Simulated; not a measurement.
Structure: Na₂Se (started from an entry of an open crystallographic database), at its r2SCAN minimum. Space group Fm-3m (No. 225), cubic; conventional cell a = 6.782 Å, 25.99 Å³ an atom. Around Na lie 4 Se at 2.94 Å; around Se lie 8 Na at 2.94 Å.

```
CELL_PARAMETERS angstrom
0.00000 3.39099 3.39099
3.39099 0.00000 3.39099
3.39099 3.39099 0.00000
ATOMIC_POSITIONS crystal
Na 0.25000 0.25000 0.25000
Na 0.75000 0.75000 0.75000
Se 0.00000 0.00000 0.00000
```

The questions ask for values computed with an electronic-structure code on this geometry. Non-magnetic throughout; all numbers are computed.

Given (6×6×6 mesh): PBE gives a direct gap of 2.09 eV at Γ.

(1) Estimate the gap with PBE+SOC on 6×6×6.

(2) How does the gap change from PBE to r2SCAN (6×6×6)?

(3) Estimate the gap with DDH-PBE0 on 4×4×4.

(4) What does r2SCAN0 give for the gap (4×4×4 mesh)?

(5) What does G0W0@PBE with 577 empty bands, a screening cutoff of 220 eV and a 4×4×4 mesh give?

(6) Roughly how does the cost of the DDH-PBE0 run (4×4×4) compare with r2SCAN's (6×6×6)?

(7) What are ε∞ and the Born charges with r2SCAN?

(8) Relaxed again with PBEsol, is the cell stable at the zone centre, and where do its optical modes lie?

## Answers

(1) PBE+SOC gives a direct gap of 1.98 eV at Γ. The gap differs by -0.11 eV from PBE's.

(2) r2SCAN gives a direct gap of 2.67 eV at Γ. The gap differs by +0.58 eV from PBE's.

(3) DDH-PBE0 gives a direct gap of 3.70 eV at Γ. The share of exact exchange is 0.256. The gap differs by +1.61 eV from PBE's.

(4) With r2SCAN0 the gap is 3.98 eV and direct, at Γ. The gap differs by +1.89 eV from PBE's.

(5) 3.66 eV (the shift on the mesh added to PBE's least gap). The quasiparticle gap on this mesh is 3.65 eV (direct at Γ), against 2.09 eV from PBE: +1.56 eV. Renormalisation factors Z lie between 0.74 and 0.80. G0W0 values are finite-basis, finite-mesh values.

(6) About 14 times as much (2.4 core-minutes against 11 core-seconds, on a shared machine).

(7) ε∞: 3.52 in all directions. Born charges, averaged over directions: Na +0.95, Se -1.91 e.

(8) The zone-centre optical frequencies run from 158 to 176 cm⁻¹, none imaginary (the rest of the zone wasn't tested). With the long-range field the highest mode reaches 213 cm⁻¹. The program warns that the force constants, and all that is formed from them, aren't settled on this k mesh.

Only the levels marked +SOC include spin-orbit coupling.

The meshes of the hybrids are coarse, so their gaps aren't converged to the digits shown.
